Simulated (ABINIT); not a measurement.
**Fe: equation of state with LDA**

Fe:

```
Fe
1.0
    -1.44300    1.44300    1.44300
     1.44300   -1.44300    1.44300
     1.44300    1.44300   -1.44300
Fe
1
Direct
  0.00000 0.00000 0.00000
```

| Item | Value |
| --- | --- |
| Program | ABINIT 10.8.3 (patched build) |
| Task | equation of state |
| Functional | LDA |
| Potentials or basis | JTH PAW LDA v2.0 |
| Cutoff | 707 eV |
| k mesh | 13 × 13 × 13 |
| Occupations | fermi-dirac, width 0.05 eV |
| Spin | collinear spin, ferromagnetic start |
| Starting moments | [3.0] μB |
| Fine-grid cutoff | 1306.15 eV |

```json
{
 "Equilibrium volume": "10.53 Å³/atom (rough: see the caveat)",
 "Bulk modulus": "332 GPa (rough)"
}
```

Energy against volume, from the lowest point:
| volume (Å³/atom) | energy (meV/atom) |
| --- | --- |
| 11.298 | 0.00 |
| 11.538 | 29.60 |
| 11.778 | 63.78 |
| 12.019 | 101.74 |
| 12.259 | 142.51 |
| 12.499 | 185.24 |
| 12.740 | 229.45 |

Run time: 3.8 min on 1 thread of Arm Neoverse V1 (shared host), peak memory 0.14 GiB.

Caveat: pressures at fixed basis lie under the slope of the energies; the fit is doubtful: noisy points or a state that changes with volume; the minimum lies near or beyond the end of the volumes run.
